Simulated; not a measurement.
Crystal: ReSe2.

```
Re Se
1.0
     6.60650    0.00000    0.00000
    -3.25054    5.88107    0.00000
    -1.73319   -1.20207    6.38798
Re Se
4 8
Direct
  0.25260 0.69730 0.50570
  0.74740 0.30270 0.49430
  0.69620 0.69800 0.50630
  0.30380 0.30200 0.49370
  0.01070 0.87790 0.29110
  0.98930 0.12210 0.70890
  0.01700 0.63800 0.77800
  0.98300 0.36200 0.22200
  0.51250 0.64000 0.77720
  0.48750 0.36000 0.22280
  0.51070 0.87790 0.29110
  0.48930 0.12210 0.70890
```

| Property | Result |
| --- | --- |
| Program | unnamed code |
| Task | relaxation of cell and atoms |
| Functional | PBEsol |
| Potentials or basis | built-in PAW |
| Cutoff | 420 eV (not typed: the program's choice for these potentials) |
| k mesh | 5 × 5 × 4 |
| Occupations | fermi-dirac, width 0.05 eV |
| Spin | no spin polarisation |

At the start: volume 20.68 Å³/atom.

Task: Where does the relaxation end?

Result: It ends after 8 steps and the volume is 21.20 Å³/atom (+2.5 %); space group P-1 (No. 2, to 0.05 Å).

The path:
| step | energy change (eV) | largest force (eV/Å) | volume (Å³) |
| --- | --- | --- | --- |
| 1 | 0.0000 | 2.5532 | 248.19 |
| 2 | -1.0418 | 1.1340 | 246.31 |
| 3 | -1.1324 | 0.5892 | 256.08 |
| 4 | -1.1714 | 0.0862 | 256.56 |
| 5 | -1.1755 | 0.0365 | 255.39 |
| 6 | -1.1780 | 0.0106 | 255.04 |
| 7 | -1.1791 | 0.0105 | 254.44 |
| 8 | -1.1813 | 0.0107 | 254.44 |

Final structure:
```yaml
crystal:
  lattice:
    - [6.57165, -0.06556, 0.06250]
    - [-3.29176, 5.89916, -0.21802]
    - [-1.65169, -1.38539, 6.62886]
  atoms:
    - { symbol: Re, position: [0.25255, 0.68388, 0.50936] }
    - { symbol: Re, position: [0.74745, 0.31612, 0.49064] }
    - { symbol: Re, position: [0.69753, 0.70946, 0.50289] }
    - { symbol: Re, position: [0.30247, 0.29054, 0.49711] }
    - { symbol: Se, position: [0.01632, 0.85147, 0.31189] }
    - { symbol: Se, position: [0.98368, 0.14853, 0.68811] }
    - { symbol: Se, position: [0.01821, 0.67720, 0.75318] }
    - { symbol: Se, position: [0.98179, 0.32280, 0.24682] }
    - { symbol: Se, position: [0.52176, 0.63522, 0.78551] }
    - { symbol: Se, position: [0.47824, 0.36478, 0.21449] }
    - { symbol: Se, position: [0.49937, 0.87849, 0.28495] }
    - { symbol: Se, position: [0.50063, 0.12151, 0.71505] }
```

Caveat: the plane-wave basis is chosen anew once the cell has moved, so the energies of steps on either side of that aren't comparable; the PAW data sets come from PBE, with cores solved anew for the run's functional, which leaves a small shift of forces and pressure.

Run time: the PBEsol cell relaxation behind this (12 atoms in its input) took 5.1 min on 4 threads of Intel Xeon at 2.5 GHz (Skylake/Cascade Lake), with a peak memory of 1.6 GiB. Command: `dft run input.yaml --threads 4 --pin off --max-ram 11264MiB --backend cpu --events-out ev --progress --plain --runs-dir out`. The host was shared, and the program was a development build.
